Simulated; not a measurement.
## AlPt: the effect of functional

Crystal: AlPt.

```
Pt Al
1.0
     3.09155    0.00000    0.00000
     0.00000    3.09155    0.00000
     0.00000    0.00000    3.09155
Pt Al
1 1
Direct
  0.50000 0.50000 0.50000
  0.00000 0.00000 0.00000
```

Measurements of this composition are mostly on another form, of space group No. 198.

Alike in all runs:

* Program: an electronic-structure code
* Task: band structure
* Potentials or basis: all-electron LAPW, scalar-relativistic
* Basis error allowed: 0.001 eV/atom
* k mesh: 9 × 9 × 9
* Occupations: fermi-dirac, width 0.05 eV
* Spin: no spin polarisation

```tsv
functional	cutoff	pressure (GPa)
LDA	230 eV (chosen from the basis error)	-9.8
PBEsol	229 eV (chosen from the basis error)	-5.7
RPBE	229 eV (chosen from the basis error)	2.9
revPBE	229 eV (chosen from the basis error)	?
BLYP	229 eV (chosen from the basis error)	6.9
r2SCAN	229 eV (chosen from the basis error)	-4.6
```

What does the run with functional revPBE give?

Pressure 2.1 GPa.

Runs at the PBE level aren't shown here.

Time and hardware: 6 timed runs behind this (inputs of 2 atoms) took 13 to 16 s of wall time each (median 13 s), on one thread of Arm Neoverse V1. Among them: LDA band structure, 13 s; r2SCAN band structure, 16 s. Each time covers all that its run computed. The hosts were shared, so the times are rough. The program was a development build.
